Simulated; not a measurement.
Crystal: Li.

```
Li
1.0
    -1.75465    1.75465    1.75465
     1.75465   -1.75465    1.75465
     1.75465    1.75465   -1.75465
Li
1
Direct
  0.00000 0.00000 0.00000
```

```yaml
Program: an electronic-structure code
Task: relaxation of cell and atoms
Functional: RPBE
Dispersion: D3(BJ)
Potentials_or_basis: built-in PAW
Cutoff: "420 eV (not typed: the program's choice for these potentials)"
k_mesh: 11 × 11 × 11
Occupations: fermi-dirac, width 0.05 eV
Spin: no spin polarisation
```

At the start: volume 21.61 Å³/atom.

Task: How do energy, volume and symmetry change on relaxing?

Result: It ends after 7 steps and the volume is 11.93 Å³/atom (-44.8 %); space group Im-3m (No. 229, to 0.05 Å).

Step by step:
```
step  energy change (eV)  largest force (eV/Å)  volume (Å³)
   1              0.0000                0.0000        21.61
   2             -0.1495                0.0000        18.60
   3             -0.2758                0.0000        15.88
   4             -0.3589                0.0000        13.45
   5             -0.3775                0.0000        11.77
   6             -0.3778                0.0000        11.93
   7             -0.3774                0.0000        11.93
```

Final structure:
```
Li
1.0
    -1.43952    1.43952    1.43952
     1.43952   -1.43952    1.43952
     1.43952    1.43952   -1.43952
Li
1
Direct
  0.00000 0.00000 0.00000
```

The cell as given is a measured one (21.61 Å³/atom); RPBE+D3(BJ) puts the equilibrium volume -44.8 % from it, thermal expansion not counted.

Caveat: the potentials were made for another functional, which shifts forces and pressure; the volume moved by over 15 %; the plane-wave basis is chosen anew once the cell has moved, so the energies of steps on either side of that aren't comparable; the volume moved by -45 % from the deposited cell, more than functionals usually miss.

Timing: the RPBE+D3(BJ) cell relaxation behind this took 3.2 s (wall time) on 2 threads of Intel Xeon at 2.7 GHz, with a peak memory of 0.29 GiB. The command was `dft run input.yaml --threads 2 --pin off --max-ram 5632MiB --backend cpu --events-out ev --progress --plain --runs-dir out`. The host was shared, so the time is rough. The program was a development build.
